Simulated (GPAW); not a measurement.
# HfN (Fm-3m) in GPAW: notebook, part 2 of 2

GPAW 26.7.0.

## Step 6: Relaxation of cell and atoms, PBEsol+D3(BJ)

run.py reads:

```python
from ase import Atoms
from ase.calculators.mixing import SumCalculator
from ase.filters import FrechetCellFilter
from ase.io import write
from ase.optimize import BFGS
from dftd3.ase import DFTD3
from gpaw import GPAW, PW, setup_paths

setup_paths.insert(0, '.')

atoms = Atoms(['Hf', 'N'],
              cell=[[0.0, 2.256, 2.256],
                    [2.256, 0.0, 2.256],
                    [2.256, 2.256, 0.0]],
              scaled_positions=[[0.0, 0.0, 0.0],
                                [0.5, 0.5, 0.5]],
              pbc=True)

calc = GPAW(mode=PW(800),
            xc='PBEsol',
            kpts={'size': (10, 10, 10), 'gamma': True},
            occupations={'name': 'fermi-dirac', 'width': 0.05},
            nbands=19,
            convergence={'density': 1e-05, 'forces': 0.0001},
            maxiter=150,
            txt='gpaw.txt')
atoms.calc = SumCalculator([calc, DFTD3(method='pbesol', damping='d3bj')])
opt = BFGS(FrechetCellFilter(atoms), trajectory='relax.traj', logfile='-')
done = opt.run(fmax=0.02, steps=60)
calc.write('gs.gpw')
write('result.traj', atoms)
print('Converged:', done)
print('Cell:', atoms.cell.cellpar().round(4))
print('Volume:', round(atoms.get_volume(), 4))
print(atoms.get_scaled_positions().round(5))
```

Potentials or basis: PAW data sets generated in the run's folder for this functional, pw.

Run with:

```sh
gpaw-setup -f PBEsol Hf N
OMP_NUM_THREADS=1 python run.py
```

gpaw.txt:

```text
__  _  _
 | _ |_)|_||  |
 |__||  | ||/\| - 26.7.0

Input parameters:
  mode=PW(ecut=800.0),
  convergence={'density': 1e-05, 'forces': 0.0001},
  kpts=MonkhorstPack(size=(10, 10, 10), gamma=True),
  maxiter=150,
  nbands=19,
  occupations=Occupations(name='fermi-dirac', width=0.05),
  xc=XC(name='PBEsol')

Diagonalizing LCAO Hamiltonian
Converting LCAO to pw mode

              N

       Hf

Atoms  # Å, Bohr magnetons
|   | symbol |        x |        y |        z |    initial magnetic moments |
|---|--------|----------|----------|----------|-----------------------------|
| 0 |     Hf | 0.000000 | 0.000000 | 0.000000 | ( 0.0000,  0.0000,  0.0000) |
| 1 |      N | 2.256000 | 2.256000 | 2.256000 | ( 0.0000,  0.0000,  0.0000) |

Unit cell  # Å
| periodic |        x |        y |        z |  lengths |    angles |
|----------|----------|----------|----------|----------|-----------|
[... 542 lines left out ...]
| 0 |     Hf | -0.000000 | 0.000000 | 0.000000 | ( 0.0000,  0.0000,  0.0000) |
| 1 |      N |  2.237353 | 2.237353 | 2.237353 | ( 0.0000,  0.0000,  0.0000) |

Unit cell  # Å
| periodic |         x |        y |         z |  lengths |    angles |
|----------|-----------|----------|-----------|----------|-----------|
|      yes | -0.000000 | 2.237353 |  2.237353 | 3.164095 | 60.000000 |
|      yes |  2.237353 | 0.000000 |  2.237353 | 3.164095 | 60.000000 |
|      yes |  2.237353 | 2.237353 | -0.000000 | 3.164095 | 60.000000 |

Number of symmetries: 48
Symmetry operations  # r_c * U_cc + t_c -> r_c
|    | kind |            matrix            |
|----|------|------------------------------|
|  0 |  σ   |  1, 0, 0,  1, 0,-1,  1,-1, 0 |
|  1 |  C2  |  1, 0, 0,  1,-1, 0,  1, 0,-1 |
|  2 |  E   |  1, 0, 0,  0, 1, 0,  0, 0, 1 |
|  3 |  σ   |  1, 0, 0,  0, 0, 1,  0, 1, 0 |
|  4 |  C4  |  1, 0,-1,  1, 0, 0,  1,-1, 0 |
|  5 |  S6  |  1, 0,-1,  1,-1, 0,  1, 0, 0 |
|  6 |  σ   |  1, 0,-1,  0, 1,-1,  0, 0,-1 |
|  7 |  C3  |  1, 0,-1,  0, 0,-1,  0, 1,-1 |
|  8 |  S6  |  1,-1, 0,  1, 0, 0,  1, 0,-1 |
[... 225 lines left out ...]
No gap
No difference between direct/indirect transitions

Stress tensor  # eV/Ang^3
|         x |         y |         z |
|-----------|-----------|-----------|
| -0.036591 | -0.000000 | -0.000000 |
| -0.000000 | -0.036591 |  0.000000 |
| -0.000000 |  0.000000 | -0.036591 |

Forces  # eV/Ang
|        x |        y |       z |
|----------|----------|---------|
| -0.00000 | -0.00000 | 0.00000 |  # Hf   0
|  0.00000 | -0.00000 | 0.00000 |  # N    1

# Writing to gs.gpw (mode='')
```

Hardware: 1 thread of Arm Neoverse V2, shared host.

What came out:

- Free energy: -21.3053 eV
- Relaxed volume: 11.20 Å³/atom
- Relaxed cell: a = 3.164 Å, b = 3.164 Å, c = 3.164 Å, α = 60.00°, β = 60.00°, γ = 60.00°
- Space group after relaxing (to 0.05 Å): Fm-3m (No. 225)
- Energy gained by relaxing: 5.2 meV/atom
- Ionic steps: 3
- Pressure after relaxing: 0.1 GPa
- Band gap on the k mesh: none (metal or under the smearing width)
- Dispersion energy per atom: -0.399 eV

The path:
| step | energy change (eV) | largest force (eV/Å) | pressure (GPa) | volume (Å³) |
| --- | --- | --- | --- | --- |
| 1 | 0.0000 | 0.0000 | -7.08 | 22.96 |
| 2 | -0.0077 | 0.0000 | -4.03 | 22.72 |
| 3 | -0.0104 | 0.0000 | 0.12 | 22.40 |

Final structure:
```xyz
2
Lattice="0.0000 2.2374 2.2374 2.2374 0.0000 2.2374 2.2374 2.2374 0.0000" Properties=species:S:1:pos:R:3 pbc="T T T"
Hf    0.0000    0.0000    0.0000
N     2.2374    2.2374    2.2374
```

Levels at points of the mesh, in eV from the Fermi level:
| k point | band 5 | band 6 | band 7 | band 8 | band 9 | band 10 | band 11 | band 12 | band 13 | band 14 |
| --- | --- | --- | --- | --- | --- | --- | --- | --- | --- | --- |
| (0.00, 0.00, 0.00) | -17.62 | -3.04 | -3.04 | -3.04 | -0.43 | -0.43 | -0.43 | 1.96 | 1.96 | 2.08 |
| (0.50, 0.50, 0.00) | -16.52 | -5.45 | -4.01 | -3.71 | -3.71 | 4.19 | 5.70 | 5.70 | 5.92 | 8.32 |
| (0.50, 0.50, 0.50) | -14.71 | -9.10 | -6.36 | -6.36 | 3.38 | 3.80 | 3.80 | 4.55 | 9.14 | 9.14 |

Caveat: the real-space grid changes only in steps as the cell moves; pairwise dispersion overbinds metals, which lowers pressure and volume.

## Step 7: Summary

| level | cell | target pressure | gap on the mesh (eV) | pressure (GPa) | relaxed volume (Å³/atom) |
| --- | --- | --- | --- | --- | --- |
| PBEsol | relaxed to 20 GPa | 20 GPa | none | 20.0 | - |
| PBEsol | relaxed to 30 GPa | 30 GPa | none | 29.9 | - |
| PBEsol | relaxed | - | none | 0.0 | 11.42 |
| PBEsol+D3 | relaxed | - | none | 0.1 | 11.23 |
| PBEsol+D3(BJ) | relaxed | - | none | 0.1 | 11.20 |

Alike in all rows: task relaxation of cell and atoms; potentials or basis PAW data sets generated in the run's folder for this functional, pw; no spin polarisation; k mesh 10 × 10 × 10; cutoff (eV) 800; smearing fermi-dirac 0.05 eV.

Caveats: the real-space grid changes only in steps as the cell moves; pairwise dispersion overbinds metals, which lowers pressure and volume (some runs).

Absolute energies hang on the potentials; compare differences alone.
